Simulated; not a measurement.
# MnNi3 (Pm-3m)

Computed with DFT PBE, scalar-relativistic, plane waves, PAW.

Settings: cutoff 420 eV, Γ-centred mesh 12×12×12 on the computed 4-atom cell, Gaussian smearing of 0.10 eV; collinear spin from starting moments 3.49 0.64 0.64 0.64 μB.

The structure is relaxed at this level of theory with its symmetry kept. Whether it is the stable form of this composition wasn't checked.

```
Mn Ni
1.0
     3.56584    0.00000    0.00000
     0.00000    3.56584    0.00000
     0.00000    0.00000    3.56584
Mn Ni
1 3
Cartesian
  0.0000 0.0000 0.0000
  0.0000 1.7829 1.7829
  1.7829 0.0000 1.7829
  1.7829 1.7829 0.0000
```

| Quantity | Value |
| --- | --- |
| Space group | Pm-3m (No. 221) |
| Volume per atom | 11.34 Å³ |
| Formation energy from the elements' standard states (uncorrected) | -0.102 eV/atom |
| Kohn–Sham band gap | none (metal) |
| Density of states at the Fermi level | 3.42 states/eV per cell |
| Löwdin character within 0.5 eV of the Fermi level | Ni 3d 72 %, Mn 3d 21 % |
| Bulk modulus | 174 GPa |
| Its pressure derivative | 5.1 |
| Bader charges (e) | Mn (1 in the cell) 0.58, Ni (3 in the cell) -0.19 |
| Total moment | 4.86 μB per cell |
| Site moments (μB; atoms counted from 1 over the whole cell) | Mn (atom 1) 3.17, Ni (atom 2) 0.58, Ni (atom 3) 0.58, Ni (atom 4) 0.58 |

Only this magnetic start was tried.

Cost: 11 of the runs behind this took 17 s to 3.1 min of wall time each (median 32 s), on 1 to 10 threads of Intel Xeon Platinum 8259CL (Skylake/Cascade Lake), where recorded. For example: PBE single point (7 runs), 25 to 37 s each on one thread; PBE cell relaxation, 3.1 min on one thread. Each time covers all that its run computed. Some hosts were shared, and the program was a development build.
